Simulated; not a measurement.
## SnTe: the effect of target pressure

The system is SnTe.

```xyz
2
Lattice="0.0000 3.6111 3.6111 3.6111 0.0000 3.6111 3.6111 3.6111 0.0000" Properties=species:S:1:pos:R:3 pbc="T T T"
Te    1.8056    1.8056    1.8056
Sn    0.0000    0.0000    0.0000
```

Measurements of this composition are mostly on another form, of space group No. 225.

Alike in all runs:

| Property | Result |
| --- | --- |
| Program | unnamed code |
| Task | relaxation of cell and atoms |
| Functional | r2SCAN |
| Potentials or basis | built-in PAW |
| Cutoff | 500 eV (not typed: the program's choice for these potentials) |
| k mesh | 7 × 7 × 7 |
| Occupations | fermi-dirac, width 0.05 eV |
| Spin | no spin polarisation |

Each run relaxes the cell or the atoms first.

Problem. One run gave: relaxed volume 36.09 Å³/atom. Which target pressure did it use?
A. 5 GPa
B. 0 GPa
C. 2 GPa
D. 10 GPa
E. 30 GPa

Solution. D.

```csv
target pressure,relaxed volume (Å³/atom)
0 GPa,46.01
2 GPa,43.10
5 GPa,39.75
10 GPa,36.09
20 GPa,31.56
30 GPa,28.70
```

Caveats: the plane-wave basis is chosen anew once the cell has moved, so the energies of steps on either side of that aren't comparable; the PAW data sets come from PBE, with cores solved anew for the run's functional, which leaves a small shift of forces and pressure; the volume moved by over 15 % (some runs).

Cost: 6 timed runs behind this (r2SCAN cell relaxation; inputs of 2 atoms) needed 18 to 41 s of wall time each (median 34 s), on 2 threads of Arm Neoverse V1. Launch command: `dft run input.yaml --threads 2 --pin off --max-ram 5632MiB --backend cpu --events-out ev --progress --plain --runs-dir out`. The hosts were shared, and the program was a development build.
